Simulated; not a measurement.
Relax this structure to zero stress and force, keeping its symmetry:

```cif
data_structure
_symmetry_space_group_name_H-M 'P4/mmm'
_symmetry_Int_Tables_number 123
_cell_length_a 3.8419
_cell_length_b 3.8419
_cell_length_c 5.4278
_cell_angle_alpha 90.000
_cell_angle_beta 90.000
_cell_angle_gamma 90.000
_cell_volume 80.11
loop_
_atom_site_label
_atom_site_type_symbol
_atom_site_symmetry_multiplicity
_atom_site_Wyckoff_symbol
_atom_site_fract_x
_atom_site_fract_y
_atom_site_fract_z
_atom_site_occupancy
Ba1 Ba 1 d 0.50000 0.50000 0.50000 1
Sr1 Sr 1 a 0.00000 0.00000 0.00000 1
O1 O 1 c 0.50000 0.50000 0.00000 1
O2 O 1 b 0.00000 0.00000 0.50000 1
```

The calculation used an electronic-structure code, DFT PBE, scalar-relativistic, plane waves, PAW.

Plane waves to 420 eV, a k mesh through Γ of 8×8×6 on the computed 4-atom cell and Gaussian smearing (0.02 eV); no spin polarisation.

Question: What does it relax to?

Answer: The volume decreases by 0.31 Å³/atom to 19.72 Å³/atom, and the energy falls by 1.1 meV/atom. Final structure:
```cif
data_structure
_symmetry_space_group_name_H-M 'P4/mmm'
_symmetry_Int_Tables_number 123
_cell_length_a 3.8225
_cell_length_b 3.8225
_cell_length_c 5.3987
_cell_angle_alpha 90.000
_cell_angle_beta 90.000
_cell_angle_gamma 90.000
_cell_volume 78.88
loop_
_atom_site_label
_atom_site_type_symbol
_atom_site_symmetry_multiplicity
_atom_site_Wyckoff_symbol
_atom_site_fract_x
_atom_site_fract_y
_atom_site_fract_z
_atom_site_occupancy
Ba1 Ba 1 d 0.50000 0.50000 0.50000 1
Sr1 Sr 1 a 0.00000 0.00000 0.00000 1
O1 O 1 c 0.50000 0.50000 0.00000 1
O2 O 1 b 0.00000 0.00000 0.50000 1
```

Time and hardware: a run of the PBE cell relaxation behind this (4 atoms in its input) took 49 s of wall time on one thread of Arm Neoverse V1. Launch command: `dft run input.yaml --threads 1 --pin off --max-ram 2560MiB --backend cpu --events-out ev --progress --plain --runs-dir out`. The host was shared, and the program was a development build.
